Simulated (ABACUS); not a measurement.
# CdCl2 under changes of volume

One of the cells (24.903 Å³/atom); the others are scaled copies at fixed shape and fractional positions:

```
CELL_PARAMETERS angstrom
1.92500 1.11140 5.82000
-1.92500 1.11140 5.82000
0.00000 -2.22280 5.82000
ATOMIC_POSITIONS crystal
Cd 0.00000 0.00000 0.00000
Cl 0.75000 0.75000 0.75000
Cl 0.25000 0.25000 0.25000
```

| Quantity | Value |
| --- | --- |
| Program | ABACUS 3.10.1 |
| Functional | PBEsol |
| Potentials or basis | PseudoDojo NC SR 0.4.1 PBEsol standard |
| Cutoff | 1401 eV |
| Density cutoff | 5606 eV |
| Basis | plane waves |
| k mesh | 8 × 8 × 8 |
| Occupations | fermi-dirac, width 0.05 eV |
| Spin | no spin polarisation |

```csv
volume (Å³/atom),energy over the lowest point (meV/atom),pressure (GPa),gap on the mesh (eV),largest force (eV/Å)
23.409,4.94,2.0,3.50,0.086
23.907,0.64,0.8,3.42,0.059
24.405,0.00,-0.4,3.34,0.192
24.903,?,?,?,?
25.401,8.09,-2.2,3.20,0.425
25.899,16.12,-3.0,3.13,0.528
26.397,26.41,-3.7,3.07,0.621
```

What does the run at 24.903 Å³/atom give?

Energy over the lowest point 2.60 meV/atom; pressure -1.3 GPa; gap on the mesh 3.27 eV; largest force 0.314 eV/Å.

Worked out: A Birch-Murnaghan fit of order 3 (a polynomial in V^(-2/3)) to the other rows has its minimum at 24.25 Å³/atom with B0 = V·E''(V) = 53 GPa and B' = 4.9 at fixed shape and positions, which overstates the stiffness. It gives 2.61 meV/atom at 24.903 Å³/atom, against the run's 2.60, and -dE/dV = -1.3 GPa, against -1.3. A straight line through the other rows of the gap, of slope -3.59 eV per unit of ln V, gives 3.27 eV, against the run's 3.27.

Energies are extrapolated to zero smearing.

Caveats: the cell's inner coordinates are idealised or old, which leaves forces on the atoms.

A mesh can miss the band edges. Spin-orbit coupling on Cd is left out.

Run times: 7 timed runs behind this (PBEsol equation of state; inputs of 3 atoms) took 43 s to 4 min of wall time each (median 3.7 min), on 4 MPI ranks of AMD EPYC 9R45 (Zen 5). Launch command: `OMP_NUM_THREADS=1 mpirun -np 4 abacus > log`. The hosts were shared, so the times are rough.
